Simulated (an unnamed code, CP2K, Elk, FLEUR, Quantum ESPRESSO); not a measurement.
## Fitting the LDA energy curve of MgS

Symmetry: Fm-3m, No. 225, cubic system. The conventional cell has a = 5.203 Å, b = 5.203 Å, c = 5.203 Å, α = 90.00°, β = 90.00°, γ = 90.00°. Around S (site symmetry m-3m) lie 6 Mg at 2.60 Å. Mg (site symmetry m-3m) has 6 S at 2.60 Å as nearest neighbours.

The cell was scaled at fixed shape and fractions and run with CP2K, GTH_POTENTIALS S GTH-PADE-q6, Mg GTH-PADE-q10; TZVP-MOLOPT-PBE-GTH basis; LDA, k mesh 9 × 9 × 9 on the cell of 2 atoms, fermi-dirac occupations of 0.01 eV, no spin polarisation, no spin-orbit coupling. Energies are those that the program minimises, any entropy of the smearing included.

| V (Å³/atom) | energy over the lowest row (meV/atom) |
| --- | --- |
| 16.5529 | 7.33 |
| 16.9051 | 1.55 |
| 17.2573 | 0.00 |
| 17.6095 | ? |
| 17.9617 | 6.73 |
| 18.3139 | 14.60 |
| 18.6661 | 25.08 |

Q: Fit the third-order Birch-Murnaghan form, give V0, B0 and B′, and predict the energy left open.

A: With y = (V0/V)^(2/3), E = E0 + (9 V0 B0/16) [(y - 1)³ B′ + (y - 1)² (6 - 4y)]. Least squares through the rows shown give V0 = 17.2461 Å³/atom, E0 = -0.08 meV, B0 = 79.11 GPa (1 eV/Å³ = 160.218 GPa) and B′ = 4.22, with a largest miss of 0.09 meV, so B0 and B′ are loose. At V = 17.6095 the form with these constants gives 1.74 meV; the run gave 1.76 meV an atom. Other set-ups at this level, from all their volumes (Å³/atom, GPa): Elk, all-electron APW+lo, large basis: V0 16.875, B0 83.22; FLEUR, all-electron, FLAPW: V0 16.863, B0 83.35; the unnamed code, all-electron LAPW, scalar-relativistic: V0 16.873, B0 83.19; Quantum ESPRESSO, PseudoDojo 0.4.1 SR LDA standard: V0 16.894, B0 83.02.

Wall-clock times with 2 atoms in the input: LDA equation of state in the unnamed code, 9 s on one thread. The hosts were shared, and the unnamed code was a development build. The version of Quantum ESPRESSO was 7.5.
